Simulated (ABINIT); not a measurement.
# ZrC (Fm-3m) in ABINIT: settings compared

Aim: see how the results for ZrC move with the level of theory and the settings. Levels: LDA, PBEsol. Tasks: positron lifetime, phonon dispersion, phonons at a zone-boundary q.

Program: ABINIT 10.8.3 (patched build). These are calculated values, not measurements. Logs are shortened: lines on timing, memory, paths and dates and some standing lists are left out, and cuts for length are marked. The log counts tension as positive stress, the text compression.

### Step 1. The structure

Symmetry: Fm-3m, No. 225, cubic system. The conventional cell has a = 4.730 Å, b = 4.730 Å, c = 4.730 Å, α = 90.00°, β = 90.00°, γ = 90.00°. Zr (site symmetry m-3m) is surrounded by 6 C at 2.37 Å. C (site symmetry m-3m) has 6 Zr at 2.37 Å as nearest neighbours.

### Step 2. Positron lifetime, LDA

run.abi reads:

```
# Datasets
ndtset 2

# Pseudopotentials
pp_dirpath "./"
pseudos "Zr.LDA_PW-JTH.xml, C.LDA_PW-JTH.xml"

# Structure
acell 6.3204064841 6.3204064841 6.3204064841
rprim
     0.0000000000     0.7071067812     0.7071067812
     0.7071067812     0.0000000000     0.7071067812
     0.7071067812     0.7071067812     0.0000000000
ntypat 2
znucl 40 6
natom 2
typat 1 2
xred
            1/2            1/2            1/2
            0.0            0.0            0.0

# Plane-wave basis
ecut 16.0
pawecutdg 32.0

# Exchange and correlation
ixc 7

# SCF cycle
nstep 80

# Output
iomode 3
prteig 0
prtebands 0
prtwf 0

# Dataset 1: electrons
kptopt1 1
ngkpt1 7 7 7
nshiftk1 1
shiftk1 0.0 0.0 0.0
nband1 12
occopt1 3
tsmear1 0.05 eV
tolvrs1 1.0e-10
prtden1 1

# Dataset 2: positron in the electrons' density
positron2 1
ixcpositron2 11
getden2 1
kptopt2 0
nkpt2 1
kpt2 0.0 0.0 0.0
nband2 1
occopt2 2
occ2 1.0
posocc2 1.0
toldfe2 1.0e-7
nline2 10
nnsclo2 2
optforces2 0
optstress2 0
prtden2 0
```

Potentials or basis: JTH PAW LDA v2.0.

The run is started by

```bash
$ abinit run.abi > log 2>&1
```

run.abo:

```text
.Version 10.8.3 of ABINIT
 DATASET    1 : space group Fm -3 m (#225); Bravais cF (face-center cubic)
================================================================================
 Values of the parameters that define the memory need for DATASET  1.
     intxc =       0    ionmov =       0      iscf =      17    lmnmax =      18
     lnmax =       6     mgfft =      24  mpssoang =       3    mqgrid =    3001
     natom =       2  nloc_mem =       2    nspden =       1   nspinor =       1
    nsppol =       1      nsym =      48    n1xccc =       1    ntypat =       2
    occopt =       3   xclevel =       1
       mpw =         556          nfft =       13824          nkpt =          20
 PAW method is used; the additional fine FFT grid is defined by:
   mgfftf=        36    nfftf =     46656
================================================================================
================================================================================

 DATASET    2 : space group Fm -3 m (#225); Bravais cF (face-center cubic)
================================================================================
 Values of the parameters that define the memory need for DATASET  2.
     intxc =       0    ionmov =       0      iscf =      17    lmnmax =      18
     lnmax =       6     mgfft =      24  mpssoang =       3    mqgrid =    3001
     natom =       2  nloc_mem =       2    nspden =       1   nspinor =       1
    nsppol =       1      nsym =      48    n1xccc =       1    ntypat =       2
    occopt =       2   xclevel =       1
       mpw =         269          nfft =       13824          nkpt =           1
 PAW method is used; the additional fine FFT grid is defined by:
   mgfftf=        36    nfftf =     46656
================================================================================
================================================================================

--------------------------------------------------------------------------------
------------- Echo of variables that govern the present computation ------------
--------------------------------------------------------------------------------
 -outvars: echo values of preprocessed input variables --------
            acell      6.3204064841E+00  6.3204064841E+00  6.3204064841E+00 Bohr
              amu      9.12240000E+01  1.20110000E+01
             ecut      1.60000000E+01 Hartree
           getden1          0
           getden2          1
              ixc           7
      ixcpositron1          1
      ixcpositron2         11
           jdtset        1    2
           kptopt1          1
           kptopt2          0
         kptrlatt        7    0    0      0    7    0      0    0    7
          kptrlen1     4.42428454E+01
          kptrlen2     3.00000000E+01
            natom           2
            nband1         12
            nband2          1
           ndtset           2
            ngfft          24      24      24
          ngfftdg          36      36      36
             nkpt1         20
             nkpt2          1
            nline1          4
            nline2         10
[... 373 lines left out ...]
   Core    contribution to ann.rate with IPM (ns-1) =  1.39300000E-01
   Valence contribution to ann.rate with IPM (ns-1) =  7.54535990E+00

 Annihilation rate PAW decomposition:
   Plane-wave contribution to ann.rate          (ns-1) =  7.54507173E+00
   Plane-wave valence contribution to ann.rate  (ns-1) =  7.51528610E+00
   On-site core contribution to ann.rate        (ns-1) =  1.39784686E-01
   On-site valence contribution to ann.rate     (ns-1) =  2.53210704E-02
   Plane-wave contribution to ann.rate with IPM (ns-1) =  7.53585451E+00
   Plane-wave core contrb. to ann.rate with IPM (ns-1) =  1.65422773E-02

      (*) IPM=Independent particle Model

================================================================================

 ----iterations are completed or convergence reached----

 Mean square residual over all n,k,spin=   98.212E-25; max=  98.212E-25
 reduced coordinates (array xred) for    2 atoms
       0.500000000000      0.500000000000      0.500000000000
       0.000000000000      0.000000000000      0.000000000000
 rms dE/dt=  0.0000E+00; max dE/dt=  0.0000E+00; dE/dt below (all hartree)
    1       0.000000000000      0.000000000000      0.000000000000
    2       0.000000000000      0.000000000000      0.000000000000

 cartesian coordinates (angstrom) at end:
    1      2.36499999845250     2.36499999845250     2.36499999845250
    2      0.00000000000000     0.00000000000000     0.00000000000000
 length scales=  6.320406484100  6.320406484100  6.320406484100 bohr
              =  3.344615072760  3.344615072760  3.344615072760 angstroms
 Fermi (or HOMO) energy (hartree) =  -0.55507   Average Vxc (hartree)=  -0.36352
 Eigenvalues (hartree) for nkpt=   1  k points:
 kpt#   1, nband=  1, wtk=  1.00000, kpt=  0.0000  0.0000  0.0000 (reduced coord)
  -0.55507

--- !EnergyTerms
iteration_state     : {dtset: 2, }
comment             : Components of total free energy in Hartree
kinetic             :  1.17827410553589E-01
local_psp           : -6.46213312284821E-01
PAW spherical_terms : -9.38142471612209E-04
positronic          : -5.29324044202845E-01
electronic          : -5.35103907315358E+01
electron_positron_interaction: -2.53333740361584E-02
total_energy        : -5.40650481497749E+01
total_energy_eV     : -1.47118490761108E+03
...

--- !EnergyTermsDC
iteration_state     : {dtset: 2, }
comment             : '"Double-counting" decomposition of free energy'
band_energy         : -5.55071336948859E-01
PAW spherical_terms :  0.00000000000000E+00
electron_positron_dc:  2.53333740357371E-02
positronic          : -5.29737962913124E-01
electronic          : -5.35103907315358E+01
electron_positron_interaction: -2.53333740361584E-02
total_energy_dc     : -5.40654620684851E+01
total_energy_dc_eV  : -1.47119617091298E+03
...

== END DATASET(S) ==============================================================
================================================================================

 -outvars: echo values of variables after computation  --------
            acell      6.3204064841E+00  6.3204064841E+00  6.3204064841E+00 Bohr
           etotal1    -5.3510390732E+01
           etotal2    -5.4065462068E+01
            fcart1    -0.0000000000E+00 -0.0000000000E+00 -0.0000000000E+00
                      -0.0000000000E+00 -0.0000000000E+00 -0.0000000000E+00
            fcart2     9.9999999999E+99  9.9999999999E+99  9.9999999999E+99
                       9.9999999999E+99  9.9999999999E+99  9.9999999999E+99
            rprim      0.0000000000E+00  7.0710678120E-01  7.0710678120E-01
                       7.0710678120E-01  0.0000000000E+00  7.0710678120E-01
                       7.0710678120E-01  7.0710678120E-01  0.0000000000E+00
           strten1     4.3976532127E-04  4.3976532127E-04  4.3976532127E-04
                       0.0000000000E+00  0.0000000000E+00  0.0000000000E+00
           strten2     9.9999999999E+99  9.9999999999E+99  9.9999999999E+99
                       9.9999999999E+99  9.9999999999E+99  9.9999999999E+99
           xangst      2.3649999985E+00  2.3649999985E+00  2.3649999985E+00
                       0.0000000000E+00  0.0000000000E+00  0.0000000000E+00
             xred      5.0000000000E-01  5.0000000000E-01  5.0000000000E-01
                       0.0000000000E+00  0.0000000000E+00  0.0000000000E+00
 Calculation completed.
```

Wall time 6.3 s (1 thread of Arm Neoverse V1, shared host); peak memory 0.08 GiB.

Results:

```yaml
Free_energy: -1456.0919 eV
Pressure: -12.9 GPa
Band_gap_on_the_k_mesh: none (metal or under the smearing width)
Positron_lifetime_core_in_the_independent-particle_model: 130 ps
Positron_lifetime: 130 ps
```

Caveat: the PAW basis is incomplete for the positron.

[end of part 1 of 2]
